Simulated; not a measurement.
## Choice of functional: Sr

```
CELL_PARAMETERS angstrom
4.31000 0.00000 0.00000
-2.15500 3.73257 0.00000
0.00000 0.00000 7.05000
ATOMIC_POSITIONS crystal
Sr 0.33333 0.66667 0.25000
Sr 0.66667 0.33333 0.75000
```

Atoms are numbered in the order listed.

The cell is COD entry 1540836, as deposited and not checked against the literature; nothing was relaxed.

One fixed cell is solved with several functionals by full-potential LAPW, scalar-relativistically. A positive pressure means that the functional wants a larger cell.

Settings: a Γ-centred 10×10×5 k mesh, Fermi–Dirac smearing of 0.08 eV, basis error target 1 meV/atom, no spin polarisation.

(1) Order the settings by the pressure that they give at this fixed cell, lowest first.
A. LDA
B. PBEsol
C. r²SCAN
D. PBE

## Answers

(1) A (-1.55 GPa), B (-0.85 GPa), D (-0.28 GPa), C (0.11 GPa).

Cost: 4 timed runs behind this (inputs of 2 atoms) needed 5.1 to 9.5 s of wall time each, on one thread (processor not recorded). The program was a development build.
